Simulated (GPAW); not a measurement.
# TiW (P1) in GPAW: a series of runs, part 2 of 2

GPAW 26.7.0.

### 3 Relaxation of cell and atoms, AM05, target pressure -2 GPa, at which the enthalpy is minimised (all Ti atoms moved 0.5 Å in one direction)

Input file run.py:

```python
from ase.filters import FrechetCellFilter
from ase.io import read, write
from ase.optimize import BFGS
from ase.units import Bohr, GPa
from gpaw import GPAW, PW, setup_paths
from gpaw.elf import elf_from_dft_calculation

setup_paths.insert(0, '.')

atoms = read('POSCAR')

calc = GPAW(mode=PW(600),
            xc='AM05',
            kpts={'size': (9, 9, 5), 'gamma': True},
            occupations={'name': 'fermi-dirac', 'width': 0.05},
            nbands=26,
            convergence={'density': 1e-05, 'energy': 1e-05},
            maxiter=150,
            txt='gpaw.txt')
atoms.calc = calc
opt = BFGS(FrechetCellFilter(atoms, scalar_pressure=-2 * GPa), trajectory='relax.traj', logfile='-')
done = opt.run(fmax=0.02, steps=100)
calc.write('gs.gpw')
write('result.traj', atoms)
print('Converged:', done)
print('Cell:', atoms.cell.cellpar().round(4))
print('Volume:', round(atoms.get_volume(), 4))
print(atoms.get_scaled_positions().round(5))

# fields on the real-space grid
write('density.cube', atoms, data=calc.get_pseudo_density() * Bohr**3)
write('potential.cube', atoms, data=calc.get_electrostatic_potential())
write('elf.cube', atoms, data=elf_from_dft_calculation(calc).data)
```

Input file POSCAR:

```
TiW
1.0
    1.5937252200     -2.2546343400      0.0000000000
    1.5937252200      2.2546343400      0.0000000000
    0.0000000000      0.0000000000      4.4681168000
Ti W
1 1
Direct
    0.9040577200      0.9673431800      0.9973932700
    0.5959422800      0.5326568200      0.5026067300
```

Potentials or basis: PAW data sets generated in the run's folder for this functional, pw.

On the command line:

```bash
> gpaw-setup -f AM05 Ti W
> OMP_NUM_THREADS=1 python run.py
```

gpaw.txt:

```text
__  _  _
 | _ |_)|_||  |
 |__||  | ||/\| - 26.7.0

Input parameters:
  mode=PW(ecut=600.0),
  convergence={'density': 1e-05, 'energy': 1e-05},
  kpts=MonkhorstPack(size=(9, 9, 5), gamma=True),
  maxiter=150,
  nbands=26,
  occupations=Occupations(name='fermi-dirac', width=0.05),
  xc=XC(name='AM05')

Diagonalizing LCAO Hamiltonian
Converting LCAO to pw mode

           Ti

       W

Atoms  # Å, Bohr magnetons
|   | symbol |        x |         y |        z |    initial magnetic moments |
|---|--------|----------|-----------|----------|-----------------------------|
| 0 |     Ti | 2.982499 |  0.142686 | 4.456470 | ( 0.0000,  0.0000,  0.0000) |
| 1 |      W | 1.798677 | -0.142686 | 2.245706 | ( 0.0000,  0.0000,  0.0000) |
[... 199 lines left out ...]
|         18 |        14.476 |     0.000 |
|         19 |        16.023 |     0.000 |
|        ... |               |           |
|         25 |        30.259 |     0.000 |

No gap
No difference between direct/indirect transitions

Stress tensor  # eV/Ang^3
|         x |         y |         z |
|-----------|-----------|-----------|
|  0.049821 | -0.017941 | -0.002358 |
| -0.017941 |  0.018987 |  0.001465 |
| -0.002358 |  0.001465 | -0.025649 |

Forces  # eV/Ang
|        x |        y |        z |
|----------|----------|----------|
|  1.30170 | -0.35131 |  0.20999 |  # Ti   0
| -1.30164 |  0.35130 | -0.20990 |  # W    1

Interpolating wave functions to new cell
[... 207 lines left out ...]
|         18 |        14.503 |     0.000 |
|         19 |        16.100 |     0.000 |
|        ... |               |           |
|         25 |        30.159 |     0.000 |

No gap
No difference between direct/indirect transitions

Stress tensor  # eV/Ang^3
|         x |         y |         z |
|-----------|-----------|-----------|
|  0.045925 | -0.015281 | -0.001405 |
| -0.015281 |  0.017835 |  0.001024 |
| -0.001405 |  0.001024 | -0.014850 |

Forces  # eV/Ang
|        x |        y |        z |
|----------|----------|----------|
|  1.28907 | -0.38001 |  0.14867 |  # Ti   0
| -1.28962 |  0.38007 | -0.14870 |  # W    1

Interpolating wave functions to new cell
[... 209 lines left out ...]
|         17 |        14.716 |     0.000 |
|         18 |        15.218 |     0.000 |
|        ... |               |           |
|         25 |        30.406 |     0.000 |

No gap
No difference between direct/indirect transitions

Stress tensor  # eV/Ang^3
|         x |         y |         z |
|-----------|-----------|-----------|
| -0.009356 |  0.018183 |  0.000409 |
|  0.018183 | -0.002531 | -0.002518 |
|  0.000409 | -0.002518 |  0.046575 |

Forces  # eV/Ang
|        x |        y |        z |
|----------|----------|----------|
| -0.08907 | -0.44206 | -0.24880 |  # Ti   0
|  0.08872 |  0.44206 |  0.24868 |  # W    1

Interpolating wave functions to new cell
[... 207 lines left out ...]
|         17 |        14.630 |     0.000 |
|         18 |        15.149 |     0.000 |
|        ... |               |           |
|         25 |        30.173 |     0.000 |

No gap
No difference between direct/indirect transitions

Stress tensor  # eV/Ang^3
|         x |         y |         z |
|-----------|-----------|-----------|
| -0.001404 |  0.014032 |  0.000549 |
|  0.014032 |  0.003214 | -0.001690 |
|  0.000549 | -0.001690 |  0.043651 |

Forces  # eV/Ang
|        x |        y |        z |
|----------|----------|----------|
|  0.10722 | -0.43793 | -0.16403 |  # Ti   0
| -0.10702 |  0.43795 |  0.16405 |  # W    1

Interpolating wave functions to new cell
[... 207 lines left out ...]
|         17 |        14.569 |     0.000 |
|         18 |        15.057 |     0.000 |
|        ... |               |           |
|         25 |        29.884 |     0.000 |

No gap
No difference between direct/indirect transitions

Stress tensor  # eV/Ang^3
|        x |         y |         z |
|----------|-----------|-----------|
| 0.006820 |  0.008974 |  0.000251 |
| 0.008974 |  0.010837 | -0.000412 |
| 0.000251 | -0.000412 |  0.035992 |

Forces  # eV/Ang
|        x |        y |        z |
|----------|----------|----------|
|  0.23205 | -0.37541 | -0.03311 |  # Ti   0
| -0.23191 |  0.37554 |  0.03333 |  # W    1

Interpolating wave functions to new cell
[... 208 lines left out ...]
|         17 |        14.550 |     0.000 |
|         18 |        14.959 |     0.000 |
|        ... |               |           |
|         25 |        29.505 |     0.000 |

No gap
No difference between direct/indirect transitions

Stress tensor  # eV/Ang^3
|         x |        y |         z |
|-----------|----------|-----------|
|  0.013505 | 0.001172 | -0.000013 |
|  0.001172 | 0.020271 |  0.000728 |
| -0.000013 | 0.000728 |  0.022366 |

Forces  # eV/Ang
|        x |        y |        z |
|----------|----------|----------|
|  0.19986 | -0.16613 |  0.15234 |  # Ti   0
| -0.19988 |  0.16632 | -0.15223 |  # W    1

Interpolating wave functions to new cell
[... 1816 lines left out ...]
Forces  # eV/Ang
|        x |        y |        z |
|----------|----------|----------|
|  0.00432 |  0.00013 | -0.00399 |  # Ti   0
| -0.00444 | -0.00003 |  0.00417 |  # W    1

# Writing to gs.gpw (mode='')
```

stdout:

```text
Step          Energy          fmax
BFGS:    0      -19.151705        1.364532
BFGS:    1      -19.216533        1.346010
BFGS:    2      -19.524322        0.541619
BFGS:    3      -19.540539        0.495498
BFGS:    4      -19.565657        0.433874
BFGS:    5      -19.602075        0.299070
BFGS:    6      -19.610104        0.182491
BFGS:    7      -19.611282        0.136841
BFGS:    8      -19.612376        0.063731
BFGS:    9      -19.612715        0.059089
BFGS:   10      -19.612943        0.035839
BFGS:   11      -19.613032        0.021312
BFGS:   12      -19.613132        0.020512
BFGS:   13      -19.613198        0.018800
Converged: True
Cell: [  2.7496   2.7485   4.452   89.8759  89.9036 110.5073]
Volume: 31.5126
[[9.9988e-01 9.9988e-01 7.0000e-05]
 [5.0011e-01 5.0012e-01 4.9993e-01]]
```

Wall time 20 min (1 thread of Intel Xeon Platinum 8488C (Sapphire Rapids), shared host); peak memory 0.49 GiB.

Results:

```yaml
Free_energy: -19.2198 eV
Relaxed_volume: 15.76 Å³/atom
Relaxed_cell: a = 2.750 Å, b = 2.748 Å, c = 4.452 Å, α = 89.88°, β = 89.90°, γ = 110.51°
Space_group_after_relaxing_to_0.05_Å: Cmmm (No. 65)
Energy_change_on_relaxing_the_enthalpy_is_what_falls: -233.5 meV/atom
Ionic_steps: 14
Pressure_after_relaxing: -2.1 GPa
Largest_force_after_relaxing: 0.006 eV/Å
Band_gap_on_the_k_mesh: none (metal or under the smearing width)
```

Forces in eV/Å, atoms in the order of the input:
```
Ti   0.004  0.000 -0.004
W   -0.004  0.000  0.004
```

Stress tensor (GPa, compression positive):
```
-2.08  0.03 -0.04
 0.03 -2.19 -0.02
-0.04 -0.02 -2.05
```

Step by step:
```tsv
step	energy change (eV)	largest force (eV/Å)	pressure (GPa)	volume (Å³)
1	0.0000	1.3645	-2.30	32.11
2	-0.0645	1.3527	-2.61	32.09
3	-0.3765	0.5150	-1.85	31.68
4	-0.3919	0.4798	-2.43	31.74
5	-0.4167	0.4426	-2.87	31.76
6	-0.4538	0.3013	-3.00	31.68
7	-0.4630	0.1831	-2.51	31.58
8	-0.4647	0.1374	-2.25	31.54
9	-0.4666	0.0645	-1.84	31.47
10	-0.4671	0.0320	-1.76	31.46
11	-0.4672	0.0157	-1.83	31.47
12	-0.4672	0.0139	-1.93	31.48
13	-0.4670	0.0110	-2.05	31.50
14	-0.4670	0.0061	-2.11	31.51
```

Final structure:
```yaml
crystal:
  lattice:
    - [1.56655, -2.25968, 0.00238]
    - [1.56704, 2.25800, 0.00307]
    - [0.00730, 0.00062, 4.45204]
  atoms:
    - { symbol: Ti, position: [0.99988, 0.99988, 0.00007] }
    - { symbol: W, position: [0.50011, 0.50012, 0.49993] }
```

Levels at points of the mesh, in eV from the Fermi level:
| k point | band 9 | band 10 | band 11 | band 12 | band 13 | band 14 | band 15 | band 16 | band 17 | band 18 |
| --- | --- | --- | --- | --- | --- | --- | --- | --- | --- | --- |
| (0.00, 0.00, 0.00) | -7.67 | -4.11 | -1.90 | 0.36 | 0.40 | 0.78 | 1.52 | 2.84 | 2.97 | 3.12 |

Caveat: the real-space grid changes only in steps as the cell moves. The run has no spin-orbit coupling, so splittings on W are missing.

### 4 Relaxation of the atoms, r2SCAN+D4 (all Ti atoms moved 0.5 Å in one direction)

Input file run.py:

```python
from ase import Atoms
from ase.calculators.mixing import SumCalculator
from ase.io import write
from ase.optimize import BFGS
from dftd4.ase import DFTD4
from gpaw import GPAW, PW

atoms = Atoms(['Ti', 'W'],
              cell=[[1.59372522, -2.25463434, 0.0],
                    [1.59372522, 2.25463434, 0.0],
                    [0.0, 0.0, 4.4681168]],
              scaled_positions=[[0.90405772, 0.96734318, 0.99739327],
                                [0.59594228, 0.53265682, 0.50260673]],
              pbc=True)

calc = GPAW(mode=PW(600),
            xc='MGGA_X_R2SCAN+MGGA_C_R2SCAN',
            kpts={'size': (6, 6, 4), 'gamma': True},
            occupations={'name': 'fermi-dirac', 'width': 0.05},
            nbands=26,
            convergence={'density': 1e-05, 'energy': 1e-05},
            maxiter=150,
            symmetry={'tolerance': 0.001},
            txt='gpaw.txt')
atoms.calc = SumCalculator([calc, DFTD4(method='r2scan')])
opt = BFGS(atoms, trajectory='relax.traj', logfile='-')
done = opt.run(fmax=0.05, steps=40)
calc.write('gs.gpw')
write('result.traj', atoms)
print('Converged:', done)
print('Cell:', atoms.cell.cellpar().round(4))
print('Volume:', round(atoms.get_volume(), 4))
print(atoms.get_scaled_positions().round(5))
```

Potentials or basis: GPAW PAW data sets (gpaw-data 1.2.1), pw.

On the command line:

```bash
> OMP_NUM_THREADS=1 python run.py
```

It took 10 min on 1 thread of Intel Xeon Platinum 8488C (Sapphire Rapids), shared host; peak memory 0.37 GiB.

Results (log left out):

```
Free energy                  : -36.9930 eV
Energy gained by relaxing    : 243.2 meV/atom
Ionic steps                  : 8
Largest force after relaxing : 0.040 eV/Å
Band gap on the k mesh       : none (metal or under the smearing width)
Dispersion energy per atom   : -0.139 eV
```

Forces on the atoms (eV/Å):
```
Ti   0.021  0.005  0.034
W   -0.021 -0.004 -0.033
```

The path:
| step | energy change (eV) | largest force (eV/Å) |
| --- | --- | --- |
| 1 | 0.0000 | 1.4371 |
| 2 | -0.0595 | 1.5188 |
| 3 | -0.4478 | 0.4847 |
| 4 | -0.4540 | 0.4251 |
| 5 | -0.4772 | 0.3148 |
| 6 | -0.4804 | 0.2767 |
| 7 | -0.4843 | 0.1873 |
| 8 | -0.4865 | 0.0403 |

Final structure:
```
Ti W
1.0
     1.59373   -2.25463    0.00000
     1.59373    2.25463    0.00000
     0.00000    0.00000    4.46812
Ti W
1 1
Cartesian
  3.1858 -0.0011 4.4663
  1.5952 0.0011 2.2360
```

Levels at points of the mesh, in eV from the Fermi level:
```csv
k point,band 9,band 10,band 11,band 12,band 13,band 14,band 15,band 16,band 17,band 18
"(0.00, 0.00, 0.00)",-7.95,-4.18,-2.01,0.44,0.62,0.84,1.44,3.13,3.23,3.41
"(0.00, 0.00, 0.50)",-6.56,-4.35,-1.68,-0.89,0.29,0.57,2.56,2.68,2.73,2.74
"(0.00, 0.50, 0.00)",-4.08,-2.38,-1.90,-1.49,-0.67,0.00,2.90,2.93,3.59,4.21
"(0.00, 0.50, 0.50)",-4.57,-4.12,-1.96,-0.89,1.23,1.42,3.12,3.26,3.78,4.06
"(0.50, 0.00, 0.00)",-4.08,-2.38,-1.90,-1.49,-0.67,0.00,2.90,2.93,3.59,4.21
"(0.50, 0.00, 0.50)",-4.57,-4.12,-1.96,-0.89,1.23,1.42,3.12,3.26,3.78,4.06
"(0.50, 0.50, 0.00)",-4.64,-3.83,-3.40,-1.62,1.27,3.33,3.89,4.59,5.05,5.17
"(0.50, 0.50, 0.50)",-3.93,-2.85,-1.88,-1.23,0.29,1.27,1.31,2.11,4.64,6.52
```

Caveat: the k mesh is coarse (spacing up to 0.40 Å⁻¹), so the values aren't converged; the real-space grid changes only in steps as the cell moves; the PAW data sets were made with another functional, which shifts forces and pressure a little; pairwise dispersion overbinds metals, which lowers pressure and volume. Spin-orbit coupling is left out, which matters for the levels of W.

### 5 Summary

| task | level | potentials or basis | cell | k mesh | fmax | max steps | target pressure | mesh quality | gap on the mesh (eV) | largest force (eV/Å) |
| --- | --- | --- | --- | --- | --- | --- | --- | --- | --- | --- |
| relaxation of the atoms | WC | PAW data sets generated in the run's folder for this functional, pw | atoms relaxed from: all Ti atoms moved 0.5 Å in one direction | 9 × 9 × 5 | 0.02 eV/Å | 40 | - | not flagged | none | - |
| relaxation of cell and atoms | AM05 | PAW data sets generated in the run's folder for this functional, pw | relaxed to -2 GPa from: all Ti atoms moved 0.5 Å in one direction | 9 × 9 × 5 | 0.02 eV/Å | 100 | -2 GPa | not flagged | none | 0.01 |
| relaxation of the atoms | r2SCAN+D4 | GPAW PAW data sets (gpaw-data 1.2.1), pw | atoms relaxed from: all Ti atoms moved 0.5 Å in one direction | 6 × 6 × 4 | 0.05 eV/Å | 40 | - | coarse | none | 0.04 |

Alike in all rows: no spin polarisation; cutoff (eV) 600; smearing fermi-dirac 0.05 eV.

Caveats: some runs use coarse meshes; the real-space grid changes only in steps as the cell moves; the PAW data sets were made with another functional, which shifts forces and pressure a little (some runs); pairwise dispersion overbinds metals, which lowers pressure and volume (some runs).

Absolute energies hang on the potentials; compare differences alone.
